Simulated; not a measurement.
The system is LiBr.

```xyz
2
Lattice="0.0000 2.7506 2.7506 2.7506 0.0000 2.7506 2.7506 2.7506 0.0000" Properties=species:S:1:pos:R:3 pbc="T T T"
Br    2.7506    2.7506    2.7506
Li    0.0000    0.0000    0.0000
```

Base run:

* Program: an electronic-structure code
* Functional: HSE06
* Potentials or basis: built-in PAW
* Cutoff: 420 eV (not typed: the program's choice for these potentials)
* k mesh: 6 × 6 × 6
* Occupations: fermi-dirac, width 0.05 eV
* Spin: no spin polarisation

Its results: band gap on the k mesh 6.16 eV, direct; pressure -0.4 GPa.

The run is repeated on the same cell with these changes: functional from HSE06 to PBE0. What comes out?

Band gap on the k mesh 6.85 eV, direct; pressure -0.5 GPa.

Caveats: the PAW data sets come from PBE, with cores solved anew for the run's functional, which leaves a small shift of forces and pressure; the thresholds are loose for stress.

Wall time of the runs with 2 atoms in the input: PBE0 band structure, 36 s; HSE06 band structure, 2.2 min. They ran on one NVIDIA H100 GPU, with 2 threads of AMD EPYC 7R13 (Zen 3). This isn't a like-for-like benchmark. The hosts were shared, and the program was a development build.
